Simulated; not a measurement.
## Notes on NaSnN

```yaml
crystal:
  lattice:
    - [1.68636, 2.92085, 0.00000]
    - [-1.68636, 2.92085, 0.00000]
    - [0.00000, 0.00000, 11.02963]
  atoms:
    - { symbol: Sn, position: [0.00000, 0.00000, 0.00004] }
    - { symbol: Sn, position: [0.00000, 0.00000, 0.50004] }
    - { symbol: Na, position: [0.33330, 0.33340, 0.24660] }
    - { symbol: Na, position: [0.66660, 0.66670, 0.74660] }
    - { symbol: N, position: [0.66670, 0.66660, 0.09800] }
    - { symbol: N, position: [0.33340, 0.33330, 0.59800] }
```

Method: PBE, no spin polarisation; PAW, plane waves to 420 eV, 9×9×3 Γ-centred mesh, fermi-dirac occupations (width 0.1 eV), atoms fixed.

(1) Which atom feels the largest force, and which way?

(2) What is the band gap?

(3) Which orbitals make up the band edges?

(4) Describe some of the short contacts.

Origin: a database entry at a rescaled volume. Caveats: no spin-orbit coupling, which can shift this gap by tenths of an eV.

Answers

(1) The largest is on Na3 (and as large on other atoms): 0.12 eV/Å, components (0.00, 0.00, -0.12). It makes 50° with the line to a nearest neighbour, N5 at 2.55 Å.

(2) The gap is 0.90 eV, indirect (the least direct gap found is 1.19 eV). A semilocal functional usually gives too small a gap.

(3) Within 0.7 eV of the edges, the states project mainly on N p (46 %), Sn p (31 %) and Sn s (14 %) below the gap and on Sn p (32 %), N p (18 %) and N s (18 %) above it.

(4) Sn–N at 2.23 Å: least valence density 0.55 e/Å³ and ELF 0.33 there. Na–N at 2.55 Å: least valence density 0.11 e/Å³ and ELF 0.02 there, a closed-shell (ionic or weak) contact. Both are smooth PAW fields, read partly inside the augmentation spheres.

Timing: the run behind this (6 atoms in its input) took 60 s on one thread (processor not recorded). The program was a development build.
